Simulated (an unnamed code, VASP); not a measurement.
# RbCl in VASP and in the unnamed code

INCAR

```
SYSTEM = RbCl
  ALGO = Normal
  EDIFF = 1E-7
  ENCUT = 520
  GGA = PE
  ISIF = 2
  ISMEAR = 0
  LASPH = .TRUE.
  LCHARG = .FALSE.
  LREAL = .FALSE.
  LWAVE = .FALSE.
  NBANDS = 15
  NELM = 100
  PREC = Accurate
  SIGMA = 0.02
```

File KPOINTS:

```
k-points
0
G
  6 6 6
  0 0 0
```

Contents of POSCAR:

```
RbCl
1.0
    4.0769005882      0.0000000000      0.0000000000
    0.0000000000      4.0769005882      0.0000000000
    0.0000000000      0.0000000000      4.0769005882
Rb Cl
1 1
Direct
    0.0000000000      0.0000000000      0.0000000000
    0.5000000000      0.5000000000      0.5000000000
```

Input for the unnamed code:

```yaml
crystal:
  lattice:
    - [4.0769005882, 0.0, 0.0]
    - [0.0, 4.0769005882, 0.0]
    - [0.0, 0.0, 4.0769005882]
  atoms:
    - { symbol: Rb, position: [0.0, 0.0, 0.0] }
    - { symbol: Cl, position: [0.5, 0.5, 0.5] }
basis:
  ecutwfc: 420
kpoints:
  mp_grid: { grid: [6, 6, 6] }
hamiltonian:
  xc: pbe
scf:
  occupations: { method: gaussian, width: 0.02 }
output:
  forces: true
  stress: true
  eigenvalues: true
```

Alike in both runs: task single point; functional PBE; k mesh 6 × 6 × 6; occupations gaussian, width 0.02 eV; no spin polarisation.

|  | VASP | unnamed code |
| --- | --- | --- |
| version | VASP 6.6.1 | unnamed code |
| potentials or method | VASP PAW PBE potentials, release 64 (Rb_sv, Cl) | scalar-relativistic, plane waves, PAW |
| plane-wave cutoff (eV) | 520 | 420 |
| valence electrons in the cell | 16 | 16 |

|  | VASP | unnamed code | unnamed code less VASP |
| --- | --- | --- | --- |
| gap on the k mesh at the Fermi level (eV) | 4.53 | 4.53 | +0.001 |
| least direct gap on the mesh (eV) | 4.63 | 4.63 | 0.000 |
| pressure (GPa) | -0.8 | -0.8 | 0.00 |

A k mesh can miss the band edges.

Time and hardware:

|  | VASP | unnamed code |
| --- | --- | --- |
| wall time | not given | 1.2 s |
| run on | 1 core | 1 thread |
| processor | Intel Xeon 6975P-C (Granite Rapids) | Arm Neoverse V1 |
| launch command | `mpirun -np 1 vasp_std > vasp.out` | `dft run input.yaml --threads 1 --pin off --max-ram 2560MiB --backend cpu --events-out ev --progress --plain --runs-dir out` |

Each run was timed once on a host shared with other jobs, which can slow it. A time includes anything else that the run computed. The unnamed code was a development build. These times show the scale of the cost.
